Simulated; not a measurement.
A run of the program is set up as follows.

The input input.yaml:

```yaml
crystal:
  lattice:
    - [3.086, 0.0, 0.0]
    - [-1.543, 2.6725543961, 0.0]
    - [0.0, 0.0, 3.306]
  atoms:
    - { symbol: Nb, position: [0.0, 0.0, 0.0] }
    - { symbol: B, position: [0.6666666667, 0.3333333333, 0.5] }
    - { symbol: B, position: [0.3333333333, 0.6666666667, 0.5] }
kpoints:
  mp_grid: { grid: [8, 8, 6] }
  band_path:
    path:
      - [0.0, 0.0, 0.0]
      - [0.5, 0.0, 0.0]
      - [0.3333333333, 0.3333333333, 0.0]
      - [0.0, 0.0, 0.0]
      - [0.0, 0.0, 0.5]
      - [0.5, 0.0, 0.5]
      - [0.3333333333, 0.3333333333, 0.5]
      - [0.0, 0.0, 0.5]
    npoints: 8
scf:
  occupations: { method: fermi_dirac, width: 0.05 }
hamiltonian:
  xc: pbesol
  pseudopotentials: { kind: all_electron, lapw: { basis_error: 0.002 } }
output:
  forces: true
  stress: true
  eigenvalues: true
```

Potentials or basis: all-electron LAPW, scalar-relativistic.

The run is started by

```sh
$ dft run input.yaml --threads 2 --pin off --max-ram 8192MiB --backend cpu --events-out ev --progress --plain --runs-dir out
```

Problem. Predict the pressure.

Solution. 0.7 GPa.

Problem. Predict the band gap along the path.

Solution. None (metal or under the smearing width).

Levels at the corners of the path, in eV from the Fermi level:
| point | band 18 | band 19 | band 20 | band 21 | band 22 | band 23 |
| --- | --- | --- | --- | --- | --- | --- |
| Γ | -4.43 | -4.43 | -3.25 | 1.21 | 1.21 | 3.10 |
| M | -5.37 | -4.61 | -4.34 | 0.26 | 1.66 | 2.56 |
| K | -8.66 | -3.91 | -3.91 | -0.05 | -0.05 | 1.04 |
| Γ | -4.43 | -4.43 | -3.25 | 1.21 | 1.21 | 3.10 |
| A | -2.05 | -2.05 | -1.85 | -1.85 | -1.27 | -1.27 |
| L | -6.39 | -5.97 | -3.49 | 2.11 | 2.94 | 3.53 |
| H | -6.29 | -4.43 | -4.43 | 2.19 | 4.65 | 4.65 |
| A | -2.05 | -2.05 | -1.85 | -1.85 | -1.27 | -1.27 |

Caveat: the k mesh is thin for a metal, which can move the energy by tens of meV per atom.

Timing: the PBEsol band structure behind this (3 atoms in its input) took 6.1 s (wall time) on 2 threads of Arm Neoverse V1, with a peak memory of 0.27 GiB. The host was shared with other jobs. The program was a development build.
